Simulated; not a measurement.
Computed with DFT PBE, scalar-relativistic, plane waves, PAW.

Plane waves to 420 eV, a k mesh through Γ of 14×14×8 on the computed 2-atom cell and Gaussian smearing (0.10 eV); no spin polarisation.

Structure with the computed forces (eV/Å) in the last three columns:

```xyz
2
Lattice="1.6064 -2.3396 0.0016 1.6297 2.3557 -0.0005 0.0014 -0.0020 4.5115" Properties=species:S:1:pos:R:3:forces:R:3 pbc="T T T" pressure_GPa=-0.22
Ta    1.5096   -0.0932    2.2241    1.3610    1.0350    0.6710
Mo    0.1092    0.1003    0.0321   -1.3610   -1.0350   -0.6710
```

Stress tensor (GPa, compression positive):

```
 0.33 -1.92  0.84
-1.92 -4.08  0.99
 0.84  0.99  3.10
```

Spin–orbit coupling is left out, which can shift energies with elements as heavy as these.

Time and hardware: the PBE single point behind this (2 atoms in its input) took 26 s of wall time on one thread (processor not recorded). The program was a development build.
